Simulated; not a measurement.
Crystal: EuO.

```
CELL_PARAMETERS angstrom
0.00000 2.57195 2.57195
2.57195 0.00000 2.57195
2.57195 2.57195 0.00000
ATOMIC_POSITIONS crystal
Eu 0.00000 0.00000 0.00000
O 0.50000 0.50000 0.50000
```

A run of the program on this cell left the log below. Logs are shortened: lines on timing, memory, paths and dates and some standing lists are left out, and cuts for length are marked.

```text
Warning: the band count 18 (scf.n_extra_bands) hosts the net moment |M| = 7.0000 μB (N_el = 23) but caps the reachable moment at 2·n_bands − N_el = 13.0000 μB, below the 19 bands that the automatic rule leaves for it — a moment growing past the seed, or the majority channel's smearing tail, pins there with fewer empty majority states than that count leaves; raise or omit scf.n_extra_bands unless the cap is intended
Warning: RAYON_NUM_THREADS=2 ignored (pool sized by the plan → 2); use --threads N
scf.n_extra_bands = 6 over 12 filled bands (N_el = 23.0): the run solves 18 bands
Engine: dft, aarch64-unknown-linux-gnu
Pseudopotentials: kind: paw
Pseudopotential: Eu, paw, valence charge 17, recommended cutoff 420 eV (normal), Eu.paw
Pseudopotential: O, paw, valence charge 6, recommended cutoff 420 eV (normal), O.paw
Functional definition: RPBE
  parameter kappa = 0.804
  parameter beta = 0.06672455060314922
  exchange = rpbe_x(kappa = kappa, mu = beta*pi^2/3)
  correlation = pbe_c(beta = beta)
Crystal: 2 atoms, lattice volume = 34.027 Å³
Basis set: ecut = 420 eV, 645 PW (Γ), exchange–correlation on 50×50×50 points (8 copies of the dense FFT grid, shifted against one another)
Bands: 18, of which v1, the nominal top of the filled ones, is band 12 counted from 1 (11 counted from 0)
Symmetry: 48 space group operations
Space group: Fm-3m (ITA 225), of the structure as read, at distance tolerance 3.2e-5 Å
Magnetic group: BNS 225.116 (UNI 1618), of the structure as read, at distance tolerance 3.2e-5 Å
k-points: 35 of 729
Non-local potential: Eu, projectors of the file, l = 0: 3, l = 1: 2, l = 2: 2, l = 3: 3
Non-local potential: O, projectors of the file, l = 0: 2, l = 1: 2, l = 2: 1
PAW form: soft (Blöchl's): semilocal exchange-correlation on the pseudo side does not see the compensation charge
PAW frozen core: Eu, regenerated for the run's functional, and the local potential with it (the file was generated under x = pbe(κ = 0.804, μ = 0.2195149727645171), c = pbe(β = 0.06672455060314922))
PAW frozen core: O, regenerated for the run's functional, and the local potential with it (the file was generated under x = pbe(κ = 0.804, μ = 0.2195149727645171), c = pbe(β = 0.06672455060314922))
PAW one-centre angular grid: Eu, 590 points (default); XC on 64 Gauss nodes
PAW one-centre angular grid: O, 110 points (default); XC on 64 Gauss nodes
Initial density: superposition of atomic densities (chi_scale 0.1, normalization cell)
[... 18 lines left out ...]
SCF iter  12: F=-9349.483689 eV  HF=-9349.483689 eV  |F-HF|=5.54e-9  |Δ(HF+E_count)|=   1.04e-7  Δρ=5.01e-6 (↑5.01e-6 ↓1.79e-6)  dr2=5.73e-9  dr2_m=2.78e-9  M=6.992 μB ∫|m|=7.210 μB  ethr=2.89e-10  ⟨swp⟩=6.3  Hψ=5660  notcnv=0
SCF 1 converged in 12 iterations: F = -9349.483689 eV  dr2 = 5.73e-9
  greatest PAW one-centre occupation: 1.000 electrons in one spin orbital (limit 2), on the Eu atom at site 0 (counted from 0), in its partial waves of l = 0
NSCF: frozen V_eff on 142 k-points
SCF converged after 12 iterations
Magnetization: 6.9917 μB (14.9959 up, 8.0041 down)
Absolute magnetization: 7.2105 μB (∫|ρ↑−ρ↓|, with the PAW one-centre terms)
Spin contamination: 0.0171 ħ² per cell (⟨S²⟩ above its minimum at these occupations)
Per-site moments (μB) at R_I (Å): [(6.633244312615108, 1.0609293750000002), (-0.0929573723272988, 1.0609293750000002)]
Free energy (F): -9349.483689 eV
Harris-Foulkes:  -9349.483689 eV  (|F-HF|=5.54e-9)
Internal energy: -9349.474048 eV  (E = F + TS)
E sigma→0 (E₀):  -9349.478868 eV
Entropy (-TS):   -0.009641 eV (-4.820 meV/atom)
Fermi energy:    14.251017 eV
--- Per-component energies (eV) ---
  E_band       = 65.439011
  E_kinetic    = 531.638984
  E_local      = -1949.365274  (includes V_loc(G=0)·N_el)
  E_nonlocal   = 513.081550
  E_hartree    = 761.533019
  E_xc         = -255.438589
  E_vxc        = -301.901728  (∫ρ·V_xc dr)
  E_paw        = -6553.981621  (= ΣΔE_a)
  E_vpaw       = -251.079578  (= ΣTr[D̂ρ^β])
  E_aug_tail   = 0.002377  (compensation charges beyond the density's cutoff)
  E_ewald      = -2396.794917
  E_core_change = -0.149577  (= ΣΔE_core)
  E_smearing   = -0.009641  (= −TS)
  E_closure    = -0.000000  (closes the sum)
  Σ components = -9349.483689   (vs F -9349.483689, Δ=0.00e0)
--- Forces (eV/Å), atoms counted from 1 ---
  atom   1  Eu    -0.00000000     0.00000000     0.00000000
  atom   2  O      0.00000000    -0.00000000    -0.00000000
  max |Σ_I F_I| component: 2.98e-29 eV/Å
--- Stress (GPa, compression-positive) ---
       -0.560124       0.000000      -0.000000
        0.000000      -0.560124       0.000000
       -0.000000       0.000000      -0.560124
  P = ⅓ Tr σ = -0.5601 GPa (-5.601 kbar)
--- Band table (eV; the first three rows and the last of 70) ---
  k-point 0 ↑: bands = ["-27.3273", "-5.7198", "-5.7198", "-5.7198", "-4.5735", "10.3836", "10.3836", "10.3836", "13.5424", "13.8611", "13.9494", "13.9494", "13.9494", "14.2566", "14.2566", "14.2566", "15.8890", "15.8890"]
  k-point 1 ↑: bands = ["-27.3168", "-6.0733", "-5.7301", "-5.7301", "-4.2479", "9.9963", "10.2462", "10.2462", "13.5297", "13.9032", "13.9032", "13.9504", "14.0904", "14.1795", "14.1795", "14.5563", "15.9160", "16.1765"]
  k-point 2 ↑: bands = ["-27.2900", "-6.6454", "-5.7560", "-5.7560", "-3.7471", "9.2584", "9.9222", "9.9222", "13.5267", "13.8166", "13.8166", "13.9528", "13.9971", "14.0499", "14.0499", "15.8807", "16.0516", "16.9099"]
  k-point 34 ↓: bands = ["-24.0763", "-5.4150", "-4.0178", "-4.0056", "-2.7959", "9.3984", "10.1978", "10.3101", "16.3056", "17.1873", "18.4557", "18.4724", "18.5985", "18.6582", "18.6783", "19.0164", "19.1585", "19.6650"]
```

Q: What input gives this log?

A: Band structure with RPBE, collinear spin, ferromagnetic start. The files as run (others can give the same):

input.yaml
```yaml
crystal:
  lattice:
    - [0.0, 2.57195, 2.57195]
    - [2.57195, 0.0, 2.57195]
    - [2.57195, 2.57195, 0.0]
  atoms:
    - { symbol: Eu, position: [0.0, 0.0, 0.0], spin: 7.0 }
    - { symbol: O, position: [0.5, 0.5, 0.5] }
hamiltonian:
  xc: rpbe
  pseudopotentials: { kind: paw }
magnetization:
  spin_polarized: true
kpoints:
  mp_grid: { grid: [9, 9, 9] }
  band_path:
    path:
      - [[0.0, 0.0, 0.0], [0.5, 0.0, 0.5], [0.5, 0.25, 0.75], [0.375, 0.375, 0.75], [0.0, 0.0, 0.0], [0.5, 0.5, 0.5], [0.625, 0.25, 0.625], [0.5, 0.25, 0.75], [0.5, 0.5, 0.5], [0.375, 0.375, 0.75]]
      - [[0.625, 0.25, 0.625], [0.5, 0.0, 0.5]]
    npoints: 14
scf:
  occupations: { method: fermi_dirac, width: 0.05 }
  n_extra_bands: 6
output:
  forces: true
  stress: true
  eigenvalues: true
  fatbands: false
```

Potentials or basis: built-in PAW.
Run with:
```bash
$ dft run input.yaml --threads 2 --pin off --max-ram 5632MiB --backend cpu --events-out ev --progress --plain --runs-dir out
```

Caveat: the pressure holds a Pulay correction of +0.4 GPa for the finite cutoff; spin-orbit coupling is left out, which moves the levels of the heavy elements; a cell with one magnetic atom can't hold antiferromagnetic order, which such compounds often take; without U or exact exchange the f levels are misplaced, which can close gaps and shift moments and volumes; the PAW data sets come from PBE, with cores solved anew for the run's functional, which leaves a small shift of forces and pressure.

Time and hardware: the RPBE band structure behind this (2 atoms in its input) needed 4.5 s (wall time) on 2 threads of Arm Neoverse V1, with a peak memory of 0.35 GiB. The machine was shared, and the program was a development build.
